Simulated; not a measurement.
## TaGa3 under changes of volume

One of the cells (16.052 Å³/atom); the others are scaled copies at fixed shape and fractional positions:

```
Ta Ga
1.0
    -1.89500    1.89500    4.47000
     1.89500   -1.89500    4.47000
     1.89500    1.89500   -4.47000
Ta Ga
1 3
Direct
  0.00000 0.00000 0.00000
  0.25000 0.75000 0.50000
  0.75000 0.25000 0.50000
  0.50000 0.50000 0.00000
```

- Program: an electronic-structure code
- Functional: PBE
- Potentials or basis: built-in PAW
- Cutoff: 420 eV (not typed: the program's choice for these potentials)
- k mesh: 10 × 10 × 10
- Occupations: fermi-dirac, width 0.05 eV
- Spin: no spin polarisation

```tsv
volume (Å³/atom)	energy over the lowest point (meV/atom)	pressure (GPa)
15.089	?	?
15.410	12.13	6.0
15.731	3.26	3.0
16.052	0.00	0.3
16.373	1.78	-2.1
16.694	8.12	-4.2
17.015	18.58	-6.1
```

Q: What does the run at 15.089 Å³/atom give?

A: Energy over the lowest point 27.31 meV/atom; pressure 9.3 GPa.

Worked out: A Birch-Murnaghan fit of order 3 (a polynomial in V^(-2/3)) to the other rows has its minimum at 16.09 Å³/atom with B0 = V·E''(V) = 125 GPa and B' = 4.1 at fixed shape and positions, which overstates the stiffness. It gives 27.20 meV/atom at 15.089 Å³/atom, against the run's 27.31, and -dE/dV = 9.2 GPa, against 9.3.

Energies are extrapolated to zero smearing.

Time and hardware: 7 timed runs behind this (PBE single point; inputs of 4 atoms) needed 7.1 to 10 s of wall time each (median 8.3 s), on 2 threads of Intel Xeon at 2.7 GHz. Launch command: `dft run input.yaml --threads 2 --pin off --max-ram 5120MiB --backend cpu --events-out ev --progress --plain --runs-dir out`. The hosts were shared with other jobs. The program was a development build.
